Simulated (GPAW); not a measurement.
# ZrS2 (P-3m1) in GPAW: a series of runs

Runs on ZrS2. Level: PBEsol. Tasks: relaxation of cell and atoms.

Program: GPAW 26.7.0. These are calculated values, not measurements. Logs are shortened: lines on timing, memory, paths and dates and some standing lists are left out, and cuts for length are marked. The log counts tension as positive stress, the text compression.

## 1. The crystal as given

It takes space group P-3m1 (No. 164, trigonal). Conventional cell: a = 3.691 Å, b = 3.691 Å, c = 6.041 Å, α = 90.00°, β = 90.00°, γ = 120.00°. Zr (site symmetry -3m) is surrounded by 6 S at 2.57 Å. S (site symmetry 3m) has 3 Zr at 2.57 Å as nearest neighbours.

The cell is a database's computed one.

## 2. Relaxation of cell and atoms, PBEsol, target pressure 5 GPa, at which the enthalpy is minimised

The input, run.py:

```python
from ase import Atoms
from ase.filters import FrechetCellFilter
from ase.io import write
from ase.optimize import BFGS
from ase.units import GPa
from gpaw import GPAW, PW, setup_paths

setup_paths.insert(0, '.')

atoms = Atoms(['Zr', 'S', 'S'],
              cell=[[3.6913825498, 0.0, 0.0],
                    [-1.8456912749, 3.1968310632, 0.0],
                    [0.0, 0.0, 6.04107701]],
              scaled_positions=[[0.0, 0.0, 0.0],
                                [0.3333333333, 0.6666666667, 0.23790997],
                                [0.6666666667, 0.3333333333, 0.76209003]],
              pbc=True)

calc = GPAW(mode=PW(600),
            xc='PBEsol',
            kpts={'size': (6, 6, 3), 'gamma': True},
            occupations={'name': 'fermi-dirac', 'width': 0.05},
            nbands=24,
            convergence={'density': 1e-05, 'forces': 0.0001},
            maxiter=150,
            txt='gpaw.txt')
atoms.calc = calc
opt = BFGS(FrechetCellFilter(atoms, scalar_pressure=5 * GPa), trajectory='relax.traj', logfile='-')
done = opt.run(fmax=0.02, steps=60)
calc.write('gs.gpw')
write('result.traj', atoms)
print('Converged:', done)
print('Cell:', atoms.cell.cellpar().round(4))
print('Volume:', round(atoms.get_volume(), 4))
print(atoms.get_scaled_positions().round(5))
```

Potentials or basis: PAW data sets generated in the run's folder for this functional, pw.

Launch:

```sh
$ gpaw-setup -f PBEsol S Zr
$ OMP_NUM_THREADS=1 python run.py
```

gpaw.txt:

```text
__  _  _
 | _ |_)|_||  |
 |__||  | ||/\| - 26.7.0

Input parameters:
  mode=PW(ecut=600.0),
  convergence={'density': 1e-05, 'forces': 0.0001},
  kpts=MonkhorstPack(size=(6, 6, 3), gamma=True),
  maxiter=150,
  nbands=24,
  occupations=Occupations(name='fermi-dirac', width=0.05),
  xc=XC(name='PBEsol')

Diagonalizing LCAO Hamiltonian
Converting LCAO to pw mode

            S

        S

       Zr

Atoms  # Å, Bohr magnetons
|   | symbol |         x |        y |        z |    initial magnetic moments |
|---|--------|-----------|----------|----------|-----------------------------|
| 0 |     Zr |  0.000000 | 0.000000 | 0.000000 | ( 0.0000,  0.0000,  0.0000) |
| 1 |      S | -0.000000 | 2.131221 | 1.437232 | ( 0.0000,  0.0000,  0.0000) |
| 2 |      S |  1.845691 | 1.065610 | 4.603845 | ( 0.0000,  0.0000,  0.0000) |

Unit cell  # Å
| periodic |         x |        y |        z |  lengths |     angles |
|----------|-----------|----------|----------|----------|------------|
|      yes |  3.691383 | 0.000000 | 0.000000 | 3.691383 |  90.000000 |
|      yes | -1.845691 | 3.196831 | 0.000000 | 3.691383 |  90.000000 |
|      yes |  0.000000 | 0.000000 | 6.041077 | 6.041077 | 120.000000 |
[... 215 lines left out ...]
Stress tensor  # eV/Ang^3
|        x |        y |        z |
|----------|----------|----------|
| 0.020581 | 0.000000 | 0.000000 |
| 0.000000 | 0.020581 | 0.000000 |
| 0.000000 | 0.000000 | 0.010128 |

Forces  # eV/Ang
|       x |       y |        z |
|---------|---------|----------|
| 0.00000 | 0.00000 |  0.00000 |  # Zr   0
| 0.00000 | 0.00000 | -0.18169 |  # S    1
| 0.00000 | 0.00000 |  0.18169 |  # S    2

Interpolating wave functions to new cell

            S

        S

       Zr

Atoms  # Å, Bohr magnetons
|   | symbol |         x |        y |        z |    initial magnetic moments |
|---|--------|-----------|----------|----------|-----------------------------|
| 0 |     Zr |  0.000000 | 0.000000 | 0.000000 | ( 0.0000,  0.0000,  0.0000) |
| 1 |      S | -0.000000 | 2.118768 | 1.427942 | ( 0.0000,  0.0000,  0.0000) |
| 2 |      S |  1.834907 | 1.059384 | 4.584944 | ( 0.0000,  0.0000,  0.0000) |

Unit cell  # Å
| periodic |         x |        y |        z |  lengths |     angles |
|----------|-----------|----------|----------|----------|------------|
|      yes |  3.669813 | 0.000000 | 0.000000 | 3.669813 |  90.000000 |
|      yes | -1.834907 | 3.178151 | 0.000000 | 3.669813 |  90.000000 |
|      yes |  0.000000 | 0.000000 | 6.012887 | 6.012887 | 120.000000 |
[... 208 lines left out ...]
Gap: 1.053 eV
Transition (v -> c):
  (s=0, k=3, n=11, [0.17, 0.00, 0.00]) -> (s=0, k=16, n=12, [0.50, 0.50, 0.33])
Direct/indirect transitions are different
Direct gap: 1.589 eV
Transition at: (s=0, k=0, n=11, [0.00, 0.00, 0.00])

Stress tensor  # eV/Ang^3
|         x |         y |        z |
|-----------|-----------|----------|
|  0.010253 | -0.000000 | 0.000000 |
| -0.000000 |  0.010253 | 0.000000 |
|  0.000000 |  0.000000 | 0.001526 |

Forces  # eV/Ang
|        x |       y |        z |
|----------|---------|----------|
|  0.00000 | 0.00000 |  0.00000 |  # Zr   0
|  0.00000 | 0.00000 |  0.02941 |  # S    1
| -0.00000 | 0.00000 | -0.02941 |  # S    2

Interpolating wave functions to new cell

            S

         S

       Zr

Atoms  # Å, Bohr magnetons
|   | symbol |         x |         y |        z |    initial magnetic moments |
|---|--------|-----------|-----------|----------|-----------------------------|
| 0 |     Zr |  0.000000 | -0.000000 | 0.000000 | ( 0.0000,  0.0000,  0.0000) |
| 1 |      S | -0.000000 |  2.073359 | 1.404797 | ( 0.0000,  0.0000,  0.0000) |
| 2 |      S |  1.795582 |  1.036680 | 4.506037 | ( 0.0000,  0.0000,  0.0000) |

Unit cell  # Å
| periodic |         x |         y |         z |  lengths |     angles |
|----------|-----------|-----------|-----------|----------|------------|
|      yes |  3.591163 |  0.000000 | -0.000000 | 3.591163 |  90.000000 |
|      yes | -1.795582 |  3.110039 | -0.000000 | 3.591163 |  90.000000 |
|      yes | -0.000000 | -0.000000 |  5.910834 | 5.910834 | 120.000000 |
[... 233 lines left out ...]
         S

       Zr

Atoms  # Å, Bohr magnetons
|   | symbol |         x |         y |        z |    initial magnetic moments |
|---|--------|-----------|-----------|----------|-----------------------------|
| 0 |     Zr |  0.000000 | -0.000000 | 0.000000 | ( 0.0000,  0.0000,  0.0000) |
| 1 |      S | -0.000000 |  2.068556 | 1.412090 | ( 0.0000,  0.0000,  0.0000) |
| 2 |      S |  1.791422 |  1.034278 | 4.487414 | ( 0.0000,  0.0000,  0.0000) |

Unit cell  # Å
| periodic |         x |         y |        z |  lengths |     angles |
|----------|-----------|-----------|----------|----------|------------|
|      yes |  3.582844 | -0.000000 | 0.000000 | 3.582844 |  90.000000 |
|      yes | -1.791422 |  3.102834 | 0.000000 | 3.582844 |  90.000000 |
|      yes | -0.000000 |  0.000000 | 5.899504 | 5.899504 | 120.000000 |

Number of symmetries: 12
Symmetry operations  # r_c * U_cc + t_c -> r_c
|    | kind |            matrix            |
|----|------|------------------------------|
|  0 |  σ   |  1, 1, 0,  0,-1, 0,  0, 0, 1 |
|  1 |  S6  |  1, 1, 0, -1, 0, 0,  0, 0,-1 |
|  2 |  E   |  1, 0, 0,  0, 1, 0,  0, 0, 1 |
|  3 |  C2  |  1, 0, 0, -1,-1, 0,  0, 0,-1 |
|  4 |  C2  |  0, 1, 0,  1, 0, 0,  0, 0,-1 |
|  5 |  C3  |  0, 1, 0, -1,-1, 0,  0, 0, 1 |
|  6 |  S6  |  0,-1, 0,  1, 1, 0,  0, 0,-1 |
|  7 |  σ   |  0,-1, 0, -1, 0, 0,  0, 0, 1 |
|  8 |  σ   | -1, 0, 0,  1, 1, 0,  0, 0, 1 |
|  9 |  i   | -1, 0, 0,  0,-1, 0,  0, 0,-1 |
| 10 |  C3  | -1,-1, 0,  1, 0, 0,  0, 0, 1 |
| 11 |  C2  | -1,-1, 0,  0, 1, 0,  0, 0,-1 |
[... 198 lines left out ...]
Stress tensor  # eV/Ang^3
|         x |         y |         z |
|-----------|-----------|-----------|
| -0.032519 |  0.000000 |  0.000000 |
| -0.000000 | -0.032519 |  0.000000 |
|  0.000000 |  0.000000 | -0.029392 |

Forces  # eV/Ang
|       x |        y |        z |
|---------|----------|----------|
| 0.00000 |  0.00000 |  0.00000 |  # Zr   0
| 0.00000 |  0.00000 |  0.72829 |  # S    1
| 0.00000 | -0.00000 | -0.72829 |  # S    2

Interpolating wave functions to new cell

            S

         S

       Zr
[... 730 lines left out ...]
Stress tensor  # eV/Ang^3
|         x |         y |         z |
|-----------|-----------|-----------|
| -0.029318 |  0.000000 |  0.000000 |
|  0.000000 | -0.029318 |  0.000000 |
|  0.000000 |  0.000000 | -0.014929 |

Forces  # eV/Ang
|       x |        y |        z |
|---------|----------|----------|
| 0.00000 |  0.00000 |  0.00000 |  # Zr   0
| 0.00000 |  0.00000 |  0.04255 |  # S    1
| 0.00000 | -0.00000 | -0.04255 |  # S    2

Interpolating wave functions to new cell

            S

         S

       Zr
[... 251 lines left out ...]
Atoms  # Å, Bohr magnetons
|   | symbol |         x |         y |         z |    initial magnetic moments |
|---|--------|-----------|-----------|-----------|-----------------------------|
| 0 |     Zr |  0.000000 | -0.000000 | -0.000000 | ( 0.0000,  0.0000,  0.0000) |
| 1 |      S | -0.000000 |  2.052072 |  1.465279 | ( 0.0000,  0.0000,  0.0000) |
| 2 |      S |  1.777146 |  1.026036 |  3.951518 | ( 0.0000,  0.0000,  0.0000) |

Unit cell  # Å
| periodic |         x |        y |         z |  lengths |     angles |
|----------|-----------|----------|-----------|----------|------------|
|      yes |  3.554293 | 0.000000 | -0.000000 | 3.554293 |  90.000000 |
|      yes | -1.777146 | 3.078108 |  0.000000 | 3.554293 |  90.000000 |
|      yes | -0.000000 | 0.000000 |  5.416797 | 5.416797 | 120.000000 |

Number of symmetries: 12
Symmetry operations  # r_c * U_cc + t_c -> r_c
|    | kind |            matrix            |
|----|------|------------------------------|
|  0 |  σ   |  1, 1, 0,  0,-1, 0,  0, 0, 1 |
|  1 |  S6  |  1, 1, 0, -1, 0, 0,  0, 0,-1 |
|  2 |  E   |  1, 0, 0,  0, 1, 0,  0, 0, 1 |
|  3 |  C2  |  1, 0, 0, -1,-1, 0,  0, 0,-1 |
|  4 |  C2  |  0, 1, 0,  1, 0, 0,  0, 0,-1 |
|  5 |  C3  |  0, 1, 0, -1,-1, 0,  0, 0, 1 |
|  6 |  S6  |  0,-1, 0,  1, 1, 0,  0, 0,-1 |
|  7 |  σ   |  0,-1, 0, -1, 0, 0,  0, 0, 1 |
|  8 |  σ   | -1, 0, 0,  1, 1, 0,  0, 0, 1 |
|  9 |  i   | -1, 0, 0,  0,-1, 0,  0, 0,-1 |
| 10 |  C3  | -1,-1, 0,  1, 0, 0,  0, 0, 1 |
| 11 |  C2  | -1,-1, 0,  0, 1, 0,  0, 0,-1 |
[... 220 lines left out ...]
Atoms  # Å, Bohr magnetons
|   | symbol |         x |         y |         z |    initial magnetic moments |
|---|--------|-----------|-----------|-----------|-----------------------------|
| 0 |     Zr |  0.000000 | -0.000000 | -0.000000 | ( 0.0000,  0.0000,  0.0000) |
| 1 |      S | -0.000000 |  2.049135 |  1.468269 | ( 0.0000,  0.0000,  0.0000) |
| 2 |      S |  1.774603 |  1.024568 |  3.953217 | ( 0.0000,  0.0000,  0.0000) |

Unit cell  # Å
| periodic |         x |         y |        z |  lengths |     angles |
|----------|-----------|-----------|----------|----------|------------|
|      yes |  3.549206 | -0.000000 | 0.000000 | 3.549206 |  90.000000 |
|      yes | -1.774603 |  3.073703 | 0.000000 | 3.549206 |  90.000000 |
|      yes | -0.000000 |  0.000000 | 5.421486 | 5.421486 | 120.000000 |

Number of symmetries: 12
Symmetry operations  # r_c * U_cc + t_c -> r_c
|    | kind |            matrix            |
|----|------|------------------------------|
|  0 |  σ   |  1, 1, 0,  0,-1, 0,  0, 0, 1 |
|  1 |  S6  |  1, 1, 0, -1, 0, 0,  0, 0,-1 |
|  2 |  E   |  1, 0, 0,  0, 1, 0,  0, 0, 1 |
|  3 |  C2  |  1, 0, 0, -1,-1, 0,  0, 0,-1 |
|  4 |  C2  |  0, 1, 0,  1, 0, 0,  0, 0,-1 |
|  5 |  C3  |  0, 1, 0, -1,-1, 0,  0, 0, 1 |
|  6 |  S6  |  0,-1, 0,  1, 1, 0,  0, 0,-1 |
|  7 |  σ   |  0,-1, 0, -1, 0, 0,  0, 0, 1 |
|  8 |  σ   | -1, 0, 0,  1, 1, 0,  0, 0, 1 |
|  9 |  i   | -1, 0, 0,  0,-1, 0,  0, 0,-1 |
| 10 |  C3  | -1,-1, 0,  1, 0, 0,  0, 0, 1 |
| 11 |  C2  | -1,-1, 0,  0, 1, 0,  0, 0,-1 |
[... 203 lines left out ...]
Forces  # eV/Ang
|        x |       y |        z |
|----------|---------|----------|
|  0.00000 | 0.00000 |  0.00000 |  # Zr   0
| -0.00000 | 0.00000 |  0.00485 |  # S    1
|  0.00000 | 0.00000 | -0.00485 |  # S    2

# Writing to gs.gpw (mode='')
```

It took 3 min on 1 thread of Arm Neoverse V1, shared host; peak memory 0.25 GiB.

What came out:

* Free energy: -21.3147 eV
* Relaxed volume: 19.71 Å³/atom
* Relaxed cell: a = 3.549 Å, b = 3.549 Å, c = 5.421 Å, α = 90.00°, β = 90.00°, γ = 120.00°
* Space group after relaxing (to 0.05 Å): P-3m1 (No. 164)
* Energy change on relaxing (the enthalpy is what falls): +25.2 meV/atom
* Ionic steps: 10
* Pressure after relaxing: 5.0 GPa
* Largest force after relaxing: 0.005 eV/Å
* Band gap on the k mesh: 0.22 eV, indirect (least direct gap 1.09 eV)

Forces on the atoms (eV/Å):
```
Zr   0.000  0.000  0.000
S    0.000  0.000  0.005
S    0.000  0.000 -0.005
```

The path:
```csv
step,energy change (eV),largest force (eV/Å),pressure (GPa),volume (Å³)
1,0.0000,0.1817,-2.74,71.29
2,-0.0144,0.0294,-1.18,70.13
3,0.0309,0.7663,4.94,66.02
4,0.0297,0.7283,5.04,65.58
5,0.0879,0.0349,5.02,60.71
6,0.0743,0.0149,4.78,60.95
7,0.0332,0.0425,3.93,61.09
8,0.0529,0.0200,4.27,59.92
9,0.0721,0.0101,4.86,59.26
10,0.0757,0.0048,5.01,59.14
```

Final structure:
```xyz
3
Lattice="3.5492 0.0000 0.0000 -1.7746 3.0737 0.0000 0.0000 0.0000 5.4215" Properties=species:S:1:pos:R:3 pbc="T T T"
Zr    0.0000    0.0000    0.0000
S     0.0000    2.0491    1.4683
S     1.7746    1.0246    3.9532
```

Levels at points of the mesh, in eV from the valence-band top:
```tsv
k point	band 8	band 9	band 10	band 11	band 12	band 13	band 14	band 15	band 16	band 17
(0.00, 0.00, 0.00)	-3.39	-3.39	-0.46	-0.46	0.00	1.09	1.09	1.66	4.17	4.17
(0.50, 0.50, 0.00)	-3.35	-3.32	-3.01	-2.70	-1.98	0.32	3.11	3.53	5.60	5.74
```

Caveat: the real-space grid changes only in steps as the cell moves; the volume moved by over 15 % at a fixed basis, so the end points are rough; an odd mesh through Γ misses points on the zone boundary, where band edges often lie; this functional lacks dispersion, which binds the layers, so the pressure and a relaxed spacing across them are unreliable.

## 3. Relaxation of cell and atoms, PBEsol, target pressure 10 GPa, at which the enthalpy is minimised

run.py, as its differences from that of step 2:

```diff
@@ -27,3 +27,3 @@
 atoms.calc = calc
-opt = BFGS(FrechetCellFilter(atoms, scalar_pressure=5 * GPa), trajectory='relax.traj', logfile='-')
+opt = BFGS(FrechetCellFilter(atoms, scalar_pressure=10 * GPa), trajectory='relax.traj', logfile='-')
 done = opt.run(fmax=0.02, steps=60)
```

Potentials or basis: PAW data sets generated in the run's folder for this functional, pw.

Launch:

```sh
$ gpaw-setup -f PBEsol S Zr
$ OMP_NUM_THREADS=1 python run.py
```

Wall time 2.6 min (1 thread of Arm Neoverse V1, shared host); peak memory 0.29 GiB.

Results (log left out):

| Property | Result |
| --- | --- |
| Free energy | -21.1434 eV |
| Relaxed volume | 18.48 Å³/atom |
| Relaxed cell | a = 3.484 Å, b = 3.484 Å, c = 5.273 Å, α = 90.00°, β = 90.00°, γ = 120.00° |
| Space group after relaxing (to 0.05 Å) | P-3m1 (No. 164) |
| Energy change on relaxing (the enthalpy is what falls) | +82.6 meV/atom |
| Ionic steps | 11 |
| Pressure after relaxing | 10.0 GPa |
| Band gap on the k mesh | none (metal or under the smearing width) |

The path:
| step | energy change (eV) | largest force (eV/Å) | pressure (GPa) | volume (Å³) |
| --- | --- | --- | --- | --- |
| 1 | 0.0000 | 0.1817 | -2.74 | 71.29 |
| 2 | -0.0172 | 0.1553 | -0.21 | 69.39 |
| 3 | 0.1703 | 1.3885 | 10.60 | 62.81 |
| 4 | 0.1608 | 1.2818 | 10.49 | 62.24 |
| 5 | 0.2869 | 0.1391 | 10.67 | 56.10 |
| 6 | 0.2970 | 0.0669 | 9.89 | 55.73 |
| 7 | 0.3041 | 0.3099 | 9.13 | 55.26 |
| 8 | 0.2786 | 0.3937 | 8.61 | 55.27 |
| 9 | 0.2472 | 0.2158 | 8.92 | 55.51 |
| 10 | 0.2494 | 0.0411 | 9.83 | 55.42 |
| 11 | 0.2478 | 0.0004 | 9.97 | 55.44 |

Final structure:
```
Zr S
1.0
     3.48433    0.00000    0.00000
    -1.74217    3.01752    0.00000
     0.00000    0.00000    5.27341
Zr S
1 2
Direct
  0.00000 0.00000 0.00000
  0.33333 0.66667 0.28146
  0.66667 0.33333 0.71854
```

Levels at points of the mesh, in eV from the Fermi level:
```tsv
k point	band 8	band 9	band 10	band 11	band 12	band 13	band 14	band 15	band 16	band 17
(0.00, 0.00, 0.00)	-3.41	-3.41	-0.38	-0.38	0.20	1.15	1.15	1.54	4.00	4.00
(0.50, 0.50, 0.00)	-3.63	-3.50	-3.01	-2.66	-2.14	0.15	3.35	3.86	5.72	6.03
```

Caveat: the real-space grid changes only in steps as the cell moves; the volume moved by over 15 % at a fixed basis, so the end points are rough; this functional lacks dispersion, which binds the layers, so the pressure and a relaxed spacing across them are unreliable.
